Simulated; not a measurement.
BaO, 2 atoms in the cell. It takes space group Fm-3m (No. 225, cubic). The conventional cell has a = 5.500 Å, b = 5.500 Å, c = 5.500 Å, α = 90.00°, β = 90.00°, γ = 90.00°. Around Ba (site symmetry m-3m) lie 6 O at 2.75 Å. O (site symmetry m-3m) is surrounded by 6 Ba at 2.75 Å. 

* Program: an electronic-structure code
* Task: single point
* Functional: HSE06
* Potentials or basis: all-electron PAW datasets made for the crystal
* Cutoff: 360 eV (chosen from the basis error)
* k mesh: 4 × 4 × 4
* Occupations: fermi-dirac, width 0.05 eV
* Spin: no spin polarisation

Potentials or basis: all-electron PAW datasets made for the crystal.

Command:

```sh
$ dft run input.yaml --threads 1 --pin off --max-ram 3072MiB --backend cpu --events-out ev --progress --plain --runs-dir out
```

Hardware: 1 thread of Intel(R) Xeon(R) 6975P-C (Granite Rapids), with other jobs on the host.

Problem. Estimate the wall time of this run.

Solution. Wall time 20 s on 1 thread of Intel(R) Xeon(R) 6975P-C (Granite Rapids), with other jobs on the host, peak memory 0.72 GiB. Counts: scf iterations 14, plane waves 645, k points 8, bands 12.
